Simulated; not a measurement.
**Structures of SnAu: which is lowest?**

Plane-wave DFT with scalar-relativistic PAW potentials, cutoff 500 eV, Γ-centred meshes chosen by cell and gap, Gaussian smearing with energies taken to zero width. Every cell was relaxed (cell and atoms) in a run of its own, within the symmetry of its start. Functional: r2SCAN.

Relaxed structures (starts from databases or built by putting these elements on another compound's sites):
A. Fd-3m, 4 atoms in the computed cell, a = 7.049 Å; sites (symmetry × multiplicity) Sn -43m × 8, Au -43m × 8; start: built
B. P6_3/mmc, 4 atoms in the computed cell, a = 4.354 Å, c = 5.610 Å; sites (symmetry × multiplicity) Sn -6m2 × 2, Au -3m. × 2; start: database
C. Pm-3m, 2 atoms in the computed cell, a = 3.523 Å; sites (symmetry × multiplicity) Sn m-3m × 1, Au m-3m × 1; start: built

Question: Rank them by energy. Could pressure change the order?

Answer:
| structure | group | E − E(lowest) (meV/atom) | V (Å³/atom) | gap on mesh (eV) |
| --- | --- | --- | --- | --- |
| B | P6_3/mmc | 0.0 | 23.03 | 0.00 |
| C | Pm-3m | 221 | 21.87 | 0.00 |
| A | Fd-3m | 360 | 21.89 | 0.00 |

B is lowest, 221 meV/atom under C. C is denser by 1.16 Å³/atom, so pressure favours it: ΔE/ΔV, with ΔE in eV and 1 eV/Å³ = 160.2 GPa, gives about 31 GPa for equal enthalpy if both cells were rigid; at such pressures compression changes ΔV much, so this is a scale only. Other structures may lie lower than all of these, and vibrations aren't counted.

Spin-orbit coupling is left out, which matters for the bands of heavy elements.

Cost: 3 timed runs behind this (r2SCAN cell relaxation; inputs of 2 to 4 atoms) took 81 s to 5.3 min of wall time each, on one thread of AMD EPYC 7571 or Arm Neoverse V2. Launch command: `dft run input.yaml --threads 1 --pin off --max-ram 2560MiB --backend cpu --events-out ev --progress --plain --runs-dir out`. The hosts were shared, and the program was a development build.
